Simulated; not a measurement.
**InGaAs2: do energies and stresses tell the same story?**

Computed with DFT PBEsol, scalar-relativistic, plane waves, PAW.

Cutoff 420 eV; k points 12×12×12 on the computed 4-atom cell (Γ-centred); Gaussian smearing, width 0.10 eV; no spin polarisation.

Relaxed cell: R3m, a = 4.153 Å, b = 4.153 Å, c = 20.424 Å, α = 90.00°, β = 90.00°, γ = 120.00°, 4 atoms in the primitive cell. Whether it is the stable form of this composition wasn't checked.

Energies at zero smearing and pressures from the stress tensor, at volumes with shape and atoms relaxed:
| V (Å³/atom) | E − E(first) (meV/atom) | P (GPa) |
| --- | --- | --- |
| 23.896 | 0.00 | 4.29 |
| 24.659 | -14.69 | 1.95 |
| 25.422 | -19.13 | -0.02 |
| 26.184 | -14.94 | -1.69 |
| 26.947 | -3.46 | -3.09 |

Problem. Check P = −dE/dV between neighbouring volumes, and get the bulk modulus from the pressures alone.

Solution. With 1 eV/Å³ = 160.2 GPa:
```tsv
middle V (Å³/atom)	−ΔE/ΔV (GPa)	mean P (GPa)
24.278	3.085	3.119
25.040	0.934	0.965
25.803	-0.881	-0.854
26.565	-2.411	-2.390
```

The two differ by 0.03 GPa at most. The mean of two end pressures misses the average over a step by about ΔV² P″/12, up to 0.03 GPa here; with that taken off 0.00 GPa remains. Around V = 25.422 Å³/atom, the two neighbours give B = −V ΔP/ΔV = 25.422 × 3.64 / 1.525 = 60.6 GPa, against B0 = 60.4 GPa from the Birch–Murnaghan fit of the energies.

The energies and stresses describe the same equation of state: the lowest sampled energy coincides with a nearly vanishing pressure, and the remaining mismatch comes from the curvature of P(V) rather than from a conflict between the two quantities. This suggests that spurious stress from the incomplete plane-wave basis is small here.

The pressure changes by less with each successive expansion step, so the lattice softens as it grows. This is the usual anharmonicity of polar-covalent bonds: compression meets steeply rising short-range repulsion, whereas stretching weakens the orbital overlap that supplies the restoring force. A bulk modulus near 60 GPa fits a tetrahedral III–V semiconductor in which longer, softer In–As bonds share the load with stiffer Ga–As bonds, though the relaxed volumes don't separate their contributions.

Agreement between energy and stress establishes internal consistency, not the accuracy of the functional, since an error in the description of bonding would enter both alike.

Wall time of the runs with 4 atoms in the input, where recorded: PBEsol cell relaxation, 1.8 min on one thread of AMD EPYC 9R45 (Zen 5); PBEsol fixed-volume relaxation (4 runs), 1.7 to 2.7 min each on one thread of Intel Xeon 6975P-C (Granite Rapids); PBEsol single point, 2.4 min on one thread of Intel Xeon 6975P-C (Granite Rapids). Launch command: `dft run input.yaml --threads 1 --pin off --max-ram 2560MiB --backend cpu --events-out ev --progress --plain --runs-dir out`. The times give a sense of scale, and aren't a controlled comparison. The hosts were shared with other jobs. The program was a development build.
